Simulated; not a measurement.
LaIn3:

```
La In
1.0
     4.77405    0.00000    0.00000
     0.00000    4.77405    0.00000
     0.00000    0.00000    4.77405
La In
1 3
Direct
  0.00000 0.00000 0.00000
  0.50000 0.50000 0.00000
  0.00000 0.50000 0.50000
  0.50000 0.00000 0.50000
```

The cell comes from a database or a generator and needn't be the stable form of this composition.

Base run:

| Property | Result |
| --- | --- |
| Program | unnamed code |
| Functional | PBEsol |
| Potentials or basis | all-electron LAPW, scalar-relativistic |
| Cutoff | 149 eV |
| Density cutoff | 598 eV |
| Basis error allowed | 0.002 eV/atom |
| k mesh | 6 × 6 × 6 |
| Occupations | fermi-dirac, width 0.05 eV |
| Spin | no spin polarisation |

Its results: pressure -2.2 GPa.

The run is repeated on the same cell with these changes: functional from PBEsol to LDA. What comes out?

Pressure -3.9 GPa.

LDA binds more tightly than PBEsol, so the same cell stands under less pressure.

Not every run made on this cell is shown here.

Wall-clock times with 4 atoms in the input: LDA band structure, 8.1 s; PBEsol band structure, 8.2 s. They ran on 4 threads of Arm Neoverse V1. This isn't a like-for-like benchmark. The hosts were shared, and the program was a development build.
